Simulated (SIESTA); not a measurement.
Crystal: In2Te3.

```
CELL_PARAMETERS angstrom
-2.23709 6.70678 3.22436
2.23709 -6.70678 3.22436
2.23709 6.70678 -3.22436
ATOMIC_POSITIONS crystal
Te 0.37098 0.02343 0.34755
Te 0.97318 0.97318 0.00000
Te 0.67588 0.02343 0.65245
In 0.07875 0.24005 0.83869
In 0.40136 0.24005 0.16131
```

The cell is a database's computed one.

Base run:

| Quantity | Value |
| --- | --- |
| Program | SIESTA 5.4.2 |
| Functional | PBEsol |
| Potentials or basis | PseudoDojo 0.4 standard (PBEsol files) |
| Basis | DZP (energy shift 0.003 Ry; two zetas on semicore shells) |
| Grid cutoff | 500 Ry |
| Energy shift | 0.003 Ry |
| k mesh | 7 × 7 × 7 |
| Occupations | fermi-dirac, width 0.05 eV |
| Spin | no spin polarisation |

Its results: band gap on the k mesh none (metal or under the smearing width); pressure -1.6 GPa; largest force 0.044 eV/Å.

**Question.** The run is repeated on the same cell with these changes: functional from PBEsol to LDA; potentials or basis from PseudoDojo 0.4 standard (PBEsol files) to PseudoDojo 0.4 standard (LDA files). What comes out?

**Answer.** Band gap on the k mesh none (metal or under the smearing width); pressure -2.8 GPa; largest force 0.090 eV/Å.

Caveats: spin-orbit coupling is left out, which moves the levels of the heavy elements; the basis of atomic orbitals isn't converged, which shifts pressures, moduli and gaps.

Wall-clock times with 5 atoms in the input: LDA band structure, 2.1 min; PBEsol band structure, 2.4 min. They ran on one thread of Intel Xeon Platinum 8488C (Sapphire Rapids). Launch command of the longer: `siesta < In2Te3.fdf > In2Te3.out 2>&1`. Each time covers all that its run computed. The hosts were shared with other jobs.
